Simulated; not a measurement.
Na₃ClO: all-electron results

```xyz
5
Lattice="4.4960 0.0000 0.0000 0.0000 4.4960 0.0000 0.0000 0.0000 4.4960" Properties=species:S:1:pos:R:3 pbc="T T T"
Na    2.2480    0.0000    0.0000
Na    0.0000    2.2480    0.0000
Na    0.0000    0.0000    2.2480
Cl    2.2480    2.2480    2.2480
O     0.0000    0.0000    0.0000
```

Atoms are numbered in the order listed.

The cell is COD entry 9007768, as deposited and not checked against the literature; nothing was relaxed.

Methods: DFT, PBE, all-electron LAPW, scalar-relativistic; DFT, PBE, PAW with the program's default frozen-core files, scalar-relativistic; DFT, PBE, all-electron PAW with datasets made for the crystal, scalar-relativistic.

For LAPW: a Γ-centred 5×5×5 k mesh, Fermi–Dirac smearing of 0.03 eV, basis error target 1 meV/atom, no spin polarisation. PAW takes a cutoff of 420 eV at this cell. The crystal-made all-electron datasets (AE datasets) take a cutoff of 280 eV at this cell. The runs share mesh, smearing and spin set-up. Values come from LAPW unless marked.

```json
{
 "Band gap": "2.13 eV, direct at Γ",
 "Field gradients Vzz (crystal-made datasets)": "Na1 -4.55 (η = 0.00), Cl4 0 (under 0.004), O5 0 (under 0.004) in 10²¹ V/m²",
 "Bader charges (from the PAW run)": "Na1 +0.83, Cl4 -0.93, O5 -1.56 e",
 "Volume per atom": "18.18 Å³"
}
```

Q: Give the computed value. Löwdin charges (with 0.16 e of the cell spilling out of the atomic basis, so their sizes and signs hang on that basis).

A: Na1 0.69, Cl4 -0.62, O5 -1.28 e.

Q: Predict this quantity. Pressure at this cell.

A: 0.93 GPa.

Timing: 3 timed runs behind this (inputs of 5 atoms) took 4.1 to 8.6 s of wall time each, on 2 threads (processor not recorded). The program was a development build.
